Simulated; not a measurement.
## Nb₂CS₂ from LDA upwards

The starting cell is an entry of the Crystallography Open Database (2002):

```yaml
crystal:
  lattice:
    - [3.26900, 0.00000, 0.00000]
    - [-1.63450, 2.83104, 0.00000]
    - [0.00000, 0.00000, 8.54700]
  atoms:
    - { symbol: Nb, position: [0.33333, 0.66667, 0.14100] }
    - { symbol: Nb, position: [0.66667, 0.33333, 0.85900] }
    - { symbol: C, position: [0.00000, 0.00000, 0.00000] }
    - { symbol: S, position: [0.33333, 0.66667, 0.66700] }
    - { symbol: S, position: [0.66667, 0.33333, 0.33300] }
```

Atoms and cell were relaxed at zero pressure with plane-wave PAW DFT (one set of PAW datasets, made under PBE, for all functionals; 420 eV; 11×11×4 Γ-centred mesh, fermi-dirac occupations of width 0.100 eV; no spin polarisation, no spin-orbit coupling, no dispersion correction), keeping the symmetry (P-3m1, No. 164).

**Question.** Which functional gives the smallest cell, and how wide is the spread?

**Answer.** The relaxed conventional cells:

| functional | a (Å) | c (Å) | volume (Å³/atom) | formation energy (eV/atom) |
| --- | --- | --- | --- | --- |
| LDA | 3.225 | 8.441 | 15.21 | -1.003 |
| PBEsol | 3.245 | 8.657 | 15.79 | -0.979 |
| PBE | 3.284 | 9.484 | 17.71 | -0.912 |
| the entry | 3.269 | 8.547 | 15.82 | – |

LDA gives the smallest volume and PBE the largest, 16.5 % more, the usual order, since LDA overbinds and PBE's gradient terms loosen the lattice. Against the entry's volume: LDA -3.9 %, PBEsol -0.2 %, PBE +12.0 %; PBEsol comes nearest. The axis c stretches most from LDA to PBE (12.4 %), the mark of a weakly bound direction, where the missing dispersion matters. The formation energies span 0.09 eV an atom, lowest under LDA.

Caveats: each relaxation keeps the start's symmetry, so a distorted cell may lie lower; computed cells are at 0 K with fixed nuclei, while the entry holds thermal expansion, often some tenths of a per cent in volume and more in soft crystals; without dispersion the spacing of weakly bound layers is ill defined; formation energies are at zero smearing against the elements' usual phases under the same functional, gases as free molecules, uncorrected.

Run times: 4 timed runs behind this (inputs of 5 atoms) took 6.5 to 15 s of wall time each, on 2 threads of AMD EPYC 9R45 (Zen 5). Launch command: `dft run input.yaml --threads 2 --pin off --max-ram 5632MiB --backend cpu --events-out ev --progress --plain --runs-dir out`. The hosts were shared with other jobs. The program was a development build.
